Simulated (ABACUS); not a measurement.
## InHg under changes of volume

One of the cells (24.344 Å³/atom); the others are scaled copies at fixed shape and fractional positions:

```
Hg In
1.0
     1.79600    1.03692    4.35733
    -1.79600    1.03692    4.35733
     0.00000   -2.07384    4.35733
Hg In
1 1
Cartesian
  0.0000 0.0000 0.0000
  0.0000 0.0000 6.5360
```

```yaml
Program: ABACUS 3.10.1
Functional: PBE
Potentials_or_basis: PseudoDojo NC SR 0.4.1 PBE standard
Cutoff: 1361 eV
Density_cutoff: 5442 eV
Basis: DZP LCAO (the cutoffs set its grid)
k_mesh: 9 × 9 × 9
Occupations: fermi-dirac, width 0.05 eV
Spin: no spin polarisation
```

```tsv
volume (Å³/atom)	energy over the lowest point (meV/atom)	pressure (GPa)
22.883	100.28	9.2
23.370	?	?
23.857	53.17	6.5
24.344	35.25	5.3
24.831	20.59	4.3
25.318	8.93	3.4
25.805	0.00	2.6
```

Problem. What does the run at 23.370 Å³/atom give?

Solution. Energy over the lowest point 74.60 meV/atom; pressure 7.7 GPa.

Worked out: A Birch-Murnaghan fit of order 3 (a polynomial in V^(-2/3)) to the other rows has no minimum within the range. It gives 74.73 meV/atom at 23.370 Å³/atom, against the run's 74.60, and -dE/dV = 7.7 GPa, against 7.7.

Energies are extrapolated to zero smearing.

Caveats: the atomic orbitals were generated for these runs and aren't a published set; the basis of atomic orbitals isn't converged, which shifts pressures, moduli and gaps.

Time and hardware: 7 timed runs behind this (PBE equation of state; inputs of 2 atoms) needed 8.2 to 8.8 s of wall time each (median 8.6 s), on 4 MPI ranks of Intel Xeon Platinum 8581C (Emerald Rapids). Launch command: `OMP_NUM_THREADS=1 mpirun -np 4 abacus > log`. The hosts were shared, so the times are rough.
